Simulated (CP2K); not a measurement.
**MnAu under changes of volume**

One of the cells (16.503 Å³/atom); the others are scaled copies at fixed shape and fractional positions:

```
Au Mn
1.0
     3.20776    0.00000    0.00000
     0.00000    3.20776    0.00000
     0.00000    0.00000    3.20776
Au Mn
1 1
Direct
  0.00000 0.00000 0.00000
  0.50000 0.50000 0.50000
```

The cell comes from a database or a generator and needn't be the stable form of this composition.

```yaml
Program: CP2K 2026.2
Functional: PBE
Potentials_or_basis: POTENTIAL_UZH Au GTH-PBE-q11, Mn GTH-PBE-q15; TZVP-MOLOPT-PBE-GTH basis
Density_cutoff: 6803 eV
k_mesh: 8 × 8 × 8
Occupations: fermi-dirac, width 0.05 eV
Spin: collinear spin, ferromagnetic start
Starting_moments: "[0.0, 4.0] μB"
```

```tsv
volume (Å³/atom)	energy over the lowest point (meV/atom)	pressure (GPa)	moment (μB per cell)
15.513	66.76	13.8	4.00
15.843	41.98	10.5	4.06
16.173	23.46	7.6	4.11
16.503	?	?	?
16.834	2.98	2.5	4.21
17.164	0.00	0.3	4.24
17.494	1.50	-1.8	4.26
```

Question: What does the run at 16.503 Å³/atom give?

Answer: Energy over the lowest point 10.68 meV/atom; pressure 4.9 GPa; moment 4.17 μB per cell.

Worked out: A Birch-Murnaghan fit of order 3 (a polynomial in V^(-2/3)) to the other rows has its minimum at 17.22 Å³/atom with B0 = V·E''(V) = 108 GPa and B' = 3.7. It gives 10.61 meV/atom at 16.503 Å³/atom, against the run's 10.68, and -dE/dV = 4.9 GPa, against 4.9. A parabola through the other rows of the moment, of slope 0.134 μB per Å³/atom there, gives 4.16 μB, against the run's 4.17.

Energies are extrapolated to zero smearing.

Caveats: with these potentials and basis sets, volumes of gold and of layered tellurides can stand 1.5 % and more from those of plane-wave programs; the basis of atomic orbitals isn't converged, which shifts pressures, moduli and gaps.

Cost: 7 timed runs behind this (PBE single point; inputs of 2 atoms) took 2.7 to 3.7 min of wall time each (median 3.3 min), on one thread of Arm Neoverse V2. Launch command: `OMP_NUM_THREADS=1 cp2k.psmp -i mnau_eos.inp -o mnau_eos.out`. The hosts were shared with other jobs.
